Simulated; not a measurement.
# Pt: stationary points along a deformation path

Level of theory: DFT PBE, scalar-relativistic, plane waves, PAW. Cutoff 420 eV, Γ-centred 24×24×24 k-points, Gaussian smearing of 0.15 eV. Spin–orbit coupling is left out, which can shift energies with elements as heavy as these. No spin polarisation. Energies are free energies at this smearing, counted from the undisturbed cell; pressure is positive in compression.

The undisturbed cell (as given, not relaxed at this level; it stands at 11.6 GPa):

```
Pt
1.0
     0.00000    1.95790    1.95790
     1.95790    0.00000    1.95790
     1.95790    1.95790    0.00000
Pt
1
Cartesian
  0.0000 0.0000 0.0000
```

At fixed volume and fractional coordinates, lengths along (0.577, 0.577, 0.577) are scaled against those across it; ρ is that ratio over its starting value. V = 15.011 Å³/atom. Δσ is the stress along the axis less the mean stress across it (compression positive).

| ρ | ΔE (meV/atom) | Δσ (GPa) | space group |
| --- | --- | --- | --- |
| 0.500 | 882.5 | 0.00 | Pm-3m |
| 0.600 | 842.4 | 8.71 | R-3m |
| 0.710 | 589.1 | 42.17 | R-3m |
| 0.850 | 151.2 | 29.44 | R-3m |
| 0.930 | 29.4 | 13.27 | R-3m |
| 1.000 | 0.0 | 0.00 | Fm-3m |
| 1.080 | 34.3 | -14.87 | R-3m |
| 1.200 | 217.2 | -42.32 | R-3m |
| 1.410 | 936.4 | -102.68 | R-3m |
| 1.700 | 2571.0 | -184.55 | R-3m |
| 2.000 | 5167.5 | -339.06 | R-3m |

How does the stress give the slope of the energy, and where is the energy stationary?

Along the path d ln(length) is 2/3 d ln ρ on the axis and −1/3 d ln ρ across it, so dE/d ln ρ = −(2/3) V Δσ: the energy falls with ρ where Δσ is positive. Δσ vanishes or changes sign at ρ = 0.500 (Pm-3m, an end of the scan), at 882.5 meV/atom; at ρ = 1.000 (Fm-3m), a minimum at 0.0 meV/atom. Pairs of stationary points between two samples would go unseen, and could change a minimum read from distant neighbours into a maximum. At ρ = 0.500, 1.000 the cell is cubic, where symmetry alone makes the stress isotropic and the slope zero.

Which shear constant sets the curvature at ρ = 1?

For a cubic crystal E/V = (2/3) C (ln ρ)² with C = C44, so Δσ = −2C ln ρ. The parabola of Δσ against ln ρ through ρ = 0.930, 1 and 1.080 gives C ≈ 94 GPa with the ions clamped, rough because the steps are large. It is the stress–strain coefficient at this cell's pressure of 11.6 GPa, not the zero-pressure constant.

In a metal these slopes depend on the k mesh and the smearing.

Time and hardware: 9 of the runs behind this (PBE single point) took 5.9 to 47 s of wall time each (median 32 s), on one thread of Arm Neoverse V1 or Intel Xeon at 2.5 GHz (Skylake/Cascade Lake). Launch command: `dft run input.yaml --threads 1 --pin off --max-ram 2560MiB --backend cpu --events-out ev --progress --plain --runs-dir out`. The hosts were shared, and the program was a development build.
